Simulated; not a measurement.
# TlCl (Fm-3m): band structure with PBE

Aim: the band structure of TlCl with PBE.

All numbers are computed with an electronic-structure code; they aren't measurements. Logs are shortened: lines on timing, memory, paths and dates and some standing lists are left out, and cuts for length are marked.

## 1. Starting point

The structure is cubic, space group Fm-3m (No. 225). Conventional cell: a = 6.439 Å, b = 6.439 Å, c = 6.439 Å, α = 90.00°, β = 90.00°, γ = 90.00°. Around Tl (site symmetry m-3m) lie 6 Cl at 3.22 Å. Around Cl (site symmetry m-3m) lie 6 Tl at 3.22 Å.

The cell comes from a database or a generator and needn't be the stable form of this composition.

## 2. Band structure, PBE

Contents of input.yaml:

```yaml
crystal:
  lattice:
    - [0.0, 3.2195507644, 3.2195507644]
    - [3.2195507644, 0.0, 3.2195507644]
    - [3.2195507644, 3.2195507644, 0.0]
  atoms:
    - { symbol: Tl, position: [0.0, 0.0, 0.0] }
    - { symbol: Cl, position: [0.5, 0.5, 0.5] }
hamiltonian:
  xc: pbe
  pseudopotentials: { kind: paw }
kpoints:
  mp_grid: { grid: [7, 7, 7] }
  band_path:
    path:
      - [[0.0, 0.0, 0.0], [0.5, 0.0, 0.5], [0.5, 0.25, 0.75], [0.375, 0.375, 0.75], [0.0, 0.0, 0.0], [0.5, 0.5, 0.5], [0.625, 0.25, 0.625], [0.5, 0.25, 0.75], [0.5, 0.5, 0.5], [0.375, 0.375, 0.75]]
      - [[0.625, 0.25, 0.625], [0.5, 0.0, 0.5]]
    npoints: 14
scf:
  occupations: { method: fermi_dirac, width: 0.05 }
  n_extra_bands: 6
output:
  forces: true
  stress: true
  eigenvalues: true
  fatbands: false
  write_density: true
  write_potential: true
  elf: true
  volumetric_format: npy
```

Potentials or basis: built-in PAW.

Run with:

```console
$ dft run input.yaml --threads 2 --pin off --max-ram 5632MiB --backend cpu --events-out ev --progress --plain --runs-dir out
```

Log:

```text
Warning: RAYON_NUM_THREADS=2 ignored (pool sized by the plan → 2); use --threads N
scf.n_extra_bands = 6 over 10 filled bands (N_el = 20.0): the run solves 16 bands
Engine: dft, aarch64-unknown-linux-gnu
Pseudopotentials: kind: paw
Pseudopotential: Tl, paw, valence charge 13, recommended cutoff 420 eV (normal), Tl.paw
Pseudopotential: Cl, paw, valence charge 7, recommended cutoff 420 eV (normal), Cl.paw
Functional definition: PBE
  parameter kappa = 0.804
  parameter beta = 0.06672455060314922
  exchange = pbe_x(kappa = kappa, mu = beta*pi^2/3)
  correlation = pbe_c(beta = beta)
Crystal: 2 atoms, lattice volume = 66.745 Å³
Basis set: ecut = 420 eV, 1291 PW (Γ), exchange–correlation on 64×64×64 points (8 copies of the dense FFT grid, shifted against one another)
Bands: 16, of which v1, the nominal top of the filled ones, is band 10 counted from 1 (9 counted from 0)
Symmetry: 48 space group operations
Space group: Fm-3m (ITA 225), of the structure as read, at distance tolerance 4.1e-5 Å
k-points: 20 of 343
Non-local potential: Tl, projectors of the file, l = 0: 2, l = 1: 2, l = 2: 2, l = 3: 1
Non-local potential: Cl, projectors of the file, l = 0: 2, l = 1: 2, l = 2: 2
PAW form: soft (Blöchl's): semilocal exchange-correlation on the pseudo side does not see the compensation charge
PAW one-centre angular grid: Tl, 590 points (default); XC on 64 Gauss nodes
PAW one-centre angular grid: Cl, 110 points (default); XC on 64 Gauss nodes
Initial density: superposition of atomic densities (neutral atoms: chi_scale 0, normalization atom), corrected by the library's trained network
Initial wavefunctions: pseudopotential atomic-orbital guess
Functional: x = pbe(κ = 0.804, μ = 0.2195149727645171), c = pbe(β = 0.06672455060314922)
SCF iter   1: F=—  HF=-12525.696903 eV  |F-HF|=—  |Δ(HF+E_count)|=         —  Δρ=8.48e-4  dr2=5.31e-4  ethr=1.77e-3  ⟨swp⟩=5.8  Hψ=1692  notcnv=0  defer=2
preconditioner: auto → none  [insulator: Δε(μ)=2.712 eV  Ē_g=14.842 eV  σ=0.050 eV  W_gap=1.00  n_scr=14 (ndim 8)  ℏωp=20.3 eV  f_vac=0.074  D(μ)=0.00/eV (n_scr^D=0)  ε∞_Penn≈2.9]
SCF iter   2: F=—  HF=-12525.696059 eV  |F-HF|=—  |Δ(HF+E_count)|=   8.44e-4  Δρ=7.70e-4  dr2=6.98e-4  ethr=2.65e-6  ⟨swp⟩=2.3  Hψ=690  notcnv=0  defer=4
SCF iter   3: F=—  HF=-12525.695881 eV  |F-HF|=—  |Δ(HF+E_count)|=   1.78e-4  Δρ=2.64e-4  dr2=7.10e-5  ethr=2.65e-6  ⟨swp⟩=2.0  Hψ=366  notcnv=0  defer=4
SCF iter   4: F=—  HF=-12525.695890 eV  |F-HF|=—  |Δ(HF+E_count)|=   9.57e-6  Δρ=4.67e-5  dr2=2.92e-6  ethr=3.55e-7  ⟨swp⟩=3.0  Hψ=482  notcnv=0  defer=4
SCF iter   5: F=—  HF=-12525.695893 eV  |F-HF|=—  |Δ(HF+E_count)|=   2.77e-6  Δρ=3.00e-5  dr2=8.31e-7  ethr=1.46e-8  ⟨swp⟩=2.0  Hψ=486  notcnv=0  defer=4
SCF iter   6: F=-12525.695893 eV  HF=-12525.695893 eV  |F-HF|=2.26e-8  |Δ(HF+E_count)|=   6.90e-8  Δρ=8.56e-6  dr2=6.56e-8  ethr=5.00e-10  ⟨swp⟩=9.6  Hψ=2094  notcnv=0
SCF 1 converged in 6 iterations: F = -12525.695893 eV  dr2 = 6.56e-8
NSCF: frozen V_eff on 142 k-points
SCF converged after 6 iterations
Free energy (F): -12525.695893 eV
Harris-Foulkes:  -12525.695893 eV  (|F-HF|=2.26e-8)
Internal energy: -12525.695893 eV  (E = F + TS)
E sigma→0 (E₀):  -12525.695893 eV
Fermi energy:    4.951330 eV
--- Per-component energies (eV) ---
  E_band       = -70.032974
  E_kinetic    = 492.139214
  E_local      = -1352.590268  (includes V_loc(G=0)·N_el)
  E_nonlocal   = 346.426894
  E_hartree    = 486.856746
  E_xc         = -338.365182
  E_vxc        = -264.267446  (∫ρ·V_xc dr)
  E_paw        = -10820.819241  (= ΣΔE_a)
  E_vpaw       = -265.451273  (= ΣTr[D̂ρ^β])
  E_aug_tail   = 0.000124  (compensation charges beyond the density's cutoff)
  E_ewald      = -1339.344180
  E_smearing   = -0.000000  (= −TS)
  E_closure    = 0.000000  (closes the sum)
  Σ components = -12525.695893   (vs F -12525.695893, Δ=0.00e0)
--- Forces (eV/Å), atoms counted from 1 ---
  atom   1  Tl    -0.00000000     0.00000000     0.00000000
  atom   2  Cl     0.00000000    -0.00000000     0.00000000
  max |Σ_I F_I| component: 1.54e-29 eV/Å
--- Stress (GPa, compression-positive) ---
        0.865934       0.000000       0.000000
        0.000000       0.865934       0.000000
       -0.000000      -0.000000       0.865934
  P = ⅓ Tr σ = 0.8659 GPa (8.659 kbar)
--- Band table (eV; the first three rows and the last of 20) ---
  k-point 0: bands = ["-10.1242", "-6.0698", "-6.0698", "-6.0698", "-6.0480", "-6.0480", "-0.2927", "1.8720", "1.8720", "1.8720", "10.6202", "10.6202", "10.6202", "12.6173", "12.6173", "12.6173"]
  k-point 1: bands = ["-10.0940", "-6.0698", "-6.0669", "-6.0669", "-6.0510", "-6.0510", "-0.5521", "1.9010", "1.9010", "2.2308", "9.2304", "10.0102", "10.0102", "12.4272", "12.9976", "12.9976"]
  k-point 2: bands = ["-10.0246", "-6.0782", "-6.0782", "-6.0705", "-6.0397", "-6.0397", "-0.9836", "1.9698", "1.9698", "2.9490", "7.4737", "9.0994", "9.0994", "12.4570", "13.8582", "13.8582"]
  k-point 19: bands = ["-9.9656", "-6.0668", "-6.0551", "-6.0472", "-6.0172", "-5.9663", "-0.5362", "0.9896", "1.3439", "2.7505", "7.9074", "8.7178", "8.9330", "12.8901", "14.1368", "16.2706"]
```

Run time: 2.8 s. Hardware: 2 threads of Arm Neoverse V2, shared host; peak memory 0.32 GiB.

What came out:

```
Free energy             : -12525.6959 eV
Pressure                : 0.9 GPa
Band gap on the k mesh  : 2.72 eV, direct
Band gap along the path : 2.42 eV, direct
```

Levels at the corners of the path, in eV from the valence-band top:
```tsv
point	band 7	band 8	band 9	band 10	band 11	band 12	band 13	band 14
Γ	-4.00	-1.84	-1.84	-1.84	6.91	6.91	6.91	8.91
X	-3.51	-3.04	-2.29	-2.29	5.00	6.23	6.23	6.51
W	-4.13	-2.67	-2.67	-0.93	4.41	5.05	5.05	9.79
K	-4.21	-2.83	-2.05	-1.34	4.38	4.98	5.57	8.22
Γ	-4.00	-1.84	-1.84	-1.84	6.91	6.91	6.91	8.91
L	-5.00	-1.67	-1.67	0.00	2.42	4.77	4.77	9.45
U	-4.21	-2.83	-2.05	-1.34	4.38	4.98	5.57	8.22
W	-4.13	-2.67	-2.67	-0.93	4.41	5.05	5.05	9.79
L	-5.00	-1.67	-1.67	0.00	2.42	4.77	4.77	9.45
K	-4.21	-2.83	-2.05	-1.34	4.38	4.98	5.57	8.22
U	-4.21	-2.83	-2.05	-1.34	4.38	4.98	5.57	8.22
X	-3.51	-3.04	-2.29	-2.29	5.00	6.23	6.23	6.51
```

Caveat: the k mesh misses the band edges, so the gap on the mesh is wider than the one along the path; spin-orbit coupling is left out, which as a rule narrows the gap of such compounds by several tenths of an eV.
